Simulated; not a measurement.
GaBO3 — ¹¹B NMR of the central transition

Cell: a refined structure from the COD, ions relaxed with PBE at fixed cell.

Space group R-3c:H (No. 167); a = 4.5659, c = 14.1764 Å, γ = 120.00°.

| site | Wyckoff | site symmetry | x | y | z |
| --- | --- | --- | --- | --- | --- |
| Ga | 6b | -3. | 0.0000 | 0.0000 | 0.5000 |
| B | 6a | 32 | 0.0000 | 0.0000 | 0.7500 |
| O | 18e | .2 | 0.9681 | 0.6348 | 0.0833 |

One atom of each set is listed; the run and its k-mesh use a cell of 10 atoms with edges of 5.41, 5.41, 5.41 Å.

Level of theory: DFT, PBE, plane waves and PAW, scalar-relativistic, 420 eV cutoff, Γ-centred 5×5×5 k-points, Fermi–Dirac smearing 0.02 eV.

¹¹B has I = 3/2 and Q = 40.59 mb (Pyykkö 2018); at 28.2 T its Larmor frequency is ν₀ = 385.3 MHz. Only the quadrupole interaction is simulated: positions count from each site's isotropic chemical shift, and J coupling is left out, as are shift anisotropy and dipolar coupling, which fast spinning averages.

Question: Give C_Q, η, the quadrupolar product P_Q = |C_Q|(1 + η²/3)^½, the second-order isotropic shift and the breadth of the pattern (fast magic-angle spinning) for each B site.

Answer: 

| site | first shell | C_Q (MHz) | η | P_Q (MHz) | δ_QIS (ppm) | breadth (kHz) |
| --- | --- | --- | --- | --- | --- | --- |
| B | 3 O at 1.38 Å | 2.66 | 0.00 | 2.66 | -1.19 | 0.981 |

δ_QIS = −(ν_Q²/30ν₀²)[I(I+1) − 3/4](1 + η²/3) × 10⁶ ppm with ν_Q = 3|C_Q|/[2I(2I−1)]; it falls as 1/B₀² in ppm, and the breadth as 1/B₀ in kHz.

An axis of threefold or higher order runs through B, so V_zz lies along it and η is zero.

At this cell the PBE pressure is 9 GPa, so with PBE the cell would grow if it were relaxed.

Cost: the run behind this (10 atoms in its input) took 16 s on one thread of Arm Neoverse V1, with a peak memory of 0.45 GiB. Command: `dft run input.yaml --threads 1 --pin off --max-ram 3072MiB --backend cpu --events-out ev --progress --plain --runs-dir out`. The host was shared, so the time is rough. The program was a development build.
